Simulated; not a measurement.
Runs of the program on HfTe2. The structure is trigonal, space group P-3m1 (No. 164). Conventional cell: a = 3.992 Å, b = 3.992 Å, c = 7.032 Å, α = 90.00°, β = 90.00°, γ = 120.00°. Hf (site symmetry -3m) has 6 Te at 2.89 Å as nearest neighbours. Te (site symmetry 3m) is surrounded by 3 Hf at 2.89 Å. The cell is a database's computed one.

```tsv
task	level	cell	smearing	gap on the mesh (eV)	pressure (GPa)	relaxed volume (Å³/atom)	largest force (eV/Å)
single point	PBE	as given	gaussian 0.02 eV	none	0.7	-	0.22
single point	PBE	as given	gaussian 0.028 eV	none	0.7	-	0.22
relaxation of cell and atoms	RPBE	relaxed	fermi-dirac 0.05 eV	-	0.0	41.61	-
relaxation of cell and atoms	revPBE+D3(BJ)	relaxed	fermi-dirac 0.05 eV	none	0.0	27.72	-
single point	PBE	as given	gaussian 0.022 eV	none	0.7	-	0.22
single point	PBE	as given	gaussian 0.019 eV	none	0.7	-	0.22
single point	PBE	as given	gaussian 0.023 eV	none	0.7	-	0.22
relaxation of cell and atoms	PBEsol+D3(BJ)	relaxed	fermi-dirac 0.05 eV	-	0.0	(a)	-
```

Alike in all rows: potentials or basis built-in PAW; no spin polarisation; k mesh 8 × 8 × 4; cutoff (eV) 420.

Q: Estimate the missing entries.

A: (a) 26.43.

Caveats: this functional lacks dispersion, which binds the layers, so the pressure and a relaxed spacing across them are unreliable (some runs); the plane-wave basis is chosen anew once the cell has moved, so the energies of steps on either side of that aren't comparable (some runs); the PAW data sets come from PBE, with cores solved anew for the run's functional, which leaves a small shift of forces and pressure (some runs); the volume moved by over 15 % (some runs); this functional lacks dispersion, which binds the layers, so the pressure and a relaxed spacing across them are unreliable, and here the layers came unbound (some runs).

A k mesh can miss the band edges, and the runs leave out spin-orbit coupling on Hf, Te.

A gap of «none» marks a metal or a gap under the smearing width.

Wall time of the runs with 3 atoms in the input: PBE single point (5 runs), 6.5 to 8.9 s each; PBEsol+D3(BJ) cell relaxation, 69 s; revPBE+D3(BJ) cell relaxation, 81 s; RPBE cell relaxation, 93 s. They ran on 2 threads of Intel Xeon at 2.5 GHz (Skylake/Cascade Lake). Launch command: `dft run input.yaml --threads 2 --pin off --max-ram 5632MiB --backend cpu --events-out ev --progress --plain --runs-dir out`. This isn't a like-for-like benchmark. The hosts were shared with other jobs. The program was a development build.
